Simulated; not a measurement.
The calculation used DFT PBE, scalar-relativistic, plane waves, PAW. Settings: cutoff 420 eV, Γ-centred meshes spaced at most about 0.3 Å⁻¹, and about 0.25 Å⁻¹ or finer for metals (2π included), Gaussian smearing. No spin polarisation.

Each guess is relaxed in cell and atoms at zero pressure, on a coarse mesh first where it starts far from rest and then on a converged one. The steps can't lower the symmetry of the start, but it can rise. Energies are static (0 K, no zero-point motion).

This guess for B₃Ru₂ isn't its lowest structure:

Space group I4/mmm (No. 139). a = 4.136 Å, b = 4.136 Å, c = 6.946 Å, α = 90.00°, β = 90.00°, γ = 90.00°
```csv
atom,site,symmetry,x,y,z
B,4e,4mm,0.0000,0.0000,0.2153
B,2b,4/mmm,0.5000,0.5000,0.0000
Ru,4c,mmm.,0.0000,0.5000,0.0000
```

Q: What does it relax into?

A: I4/mmm at 11.9 Å³/atom → I4/mmm at 9.6 Å³/atom. Conventional cell: a = 4.133 Å, c = 5.593 Å. B on a site of symmetry 4mm has 1 B at 1.72 Å, 1 B at 2.16 Å and 4 Ru at 2.33 Å; B on a site of symmetry 4/mmm has 2 B at 1.72 Å and 4 Ru at 2.07 Å; Ru is surrounded by 2 B at 2.07 Å and 4 B at 2.33 Å.

Space group I4/mmm (No. 139). a = 4.133 Å, b = 4.133 Å, c = 5.593 Å, α = 90.00°, β = 90.00°, γ = 90.00°
```tsv
atom	site	symmetry	x	y	z
B	4e	4mm	0.0000	0.0000	0.1928
B	2b	4/mmm	0.0000	0.0000	0.5000
Ru	4c	mmm.	0.0000	0.5000	0.0000
```

Q: Compare it with the lowest B₃Ru₂ structure at this level.

A: It lies 0.67 eV/atom above the lowest of the 7 forms computed, a structure that the Crystallography Open Database (COD) lists. Space group P6_3/mmc (No. 194), hexagonal, a = 2.919 Å, c = 12.816 Å. Around B on a site of symmetry 3m lie 3 B at 1.86 Å and 4 Ru at 2.18–2.19 Å; B on a site of symmetry -6m2 is surrounded by 6 Ru at 2.20 Å; Ru has 7 B at 2.18–2.20 Å. That form has 9.5 Å³/atom and no gap on its mesh, nor has the guess's end. Counting B atoms around Ru (those within 1.25 times the shortest such distance or 1.15 times the sum of covalent radii; a plus sign parts nearer from farther groups), the guess's end has Ru 2+4 and the lowest form has Ru 7. The guess's end holds B–B units of three or more atoms (shortest 1.72 Å); the lowest form holds B–B nets (shortest 1.86 Å).

Some structure types and database cells were kept out of the candidates from the start, so a known form may be missing.
